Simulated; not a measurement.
Input and command of a calculation (plane waves; scalar-relativistic PAW potentials unless the input names others):

```yaml
crystal:
  lattice:
    - [1.5728881103, -2.7243221217, 0.0]
    - [0.0, 0.0, -16.9534210371]
    - [9.437328662, 5.4486442434, -2.8261352869]
  atoms:
    - { symbol: W, position: [0.5, -0.1389166667, 0.8333333333] }
    - { symbol: W, position: [0.0, -0.0138916667, 0.0833333333] }
    - { symbol: W, position: [0.5, -0.0555666667, 0.3333333333] }
    - { symbol: W, position: [0.0, -0.0972416667, 0.5833333333] }
    - { symbol: S, position: [0.0, -0.0603844819, 0.9166666667] }
    - { symbol: S, position: [0.5, 0.0646405181, 0.1666666667] }
    - { symbol: S, position: [0.0, 0.0229655181, 0.4166666667] }
    - { symbol: S, position: [0.5, -0.0187094819, 0.6666666667] }
    - { symbol: S, position: [0.0, 0.7547678153, 0.9166666667] }
    - { symbol: S, position: [0.5, 0.8797928153, 0.1666666667] }
    - { symbol: S, position: [0.0, 0.8381178153, 0.4166666667] }
    - { symbol: S, position: [0.5, 0.7964428153, 0.6666666667] }
basis:
  ecutwfc: 420
kpoints:
  mp_grid: { grid: [8, 2, 3] }
hamiltonian:
  xc: lda+u
scf:
  occupations: { method: gaussian, width: 0.05 }
  max_iter: 60
output:
  forces: true
  eigenvalues: true
  stress: true
```

```bash
dft run input.yaml --threads 2 --pin off --max-ram 5120MiB --backend cpu --events-out ev --progress --plain --runs-dir out
```

Task: Will this input run?

Result: The program refuses it, because of an unknown functional (hamiltonian.xc: "pbesol" → "lda+u"). With the sound run's settings it is accepted.

Abridged log:
```
Error: YAML parse error: error: line 24 column 7: hamiltonian.xc: unknown variant `lda+u`, expected one of `lda`, `lda-pw`, `pw92`, `pbe`, `pbesol`, `rpbe`, `revpbe`, `blyp`, `pbe0`, `revpbe0`, `b3lyp`, `b3lyp5`, `hse06`, `wpbeh`, `hiss`, `lc_wpbe`, `cam_b3lyp`, `hf`, `r2scan`, `r2scanh`, `r2scan0`, `r2scan50`
  --> <input>:24:7
   |
22 |   mp_grid: { grid: [8, 2, 3] }
23 | hamiltonian:
24 |   xc: lda+u
   |       ^ hamiltonian.xc: unknown variant `lda+u`, expected one of `lda`, `lda-pw`, `pw92`, `pbe`, `pbesol`, `rpbe`, `revpbe`, `blyp`, `pbe0`, `revpbe0`, `b3lyp`, `b3lyp5`, `hse06`, `wpbeh`, `hiss`, `lc_wpbe`, `cam_b3lyp`, `hf`, `r2scan`, `r2scanh`, `r2scan0`, `r2scan50`
25 | scf:
26 |   occupations: { method: gaussian, width: 0.05 }
   |
```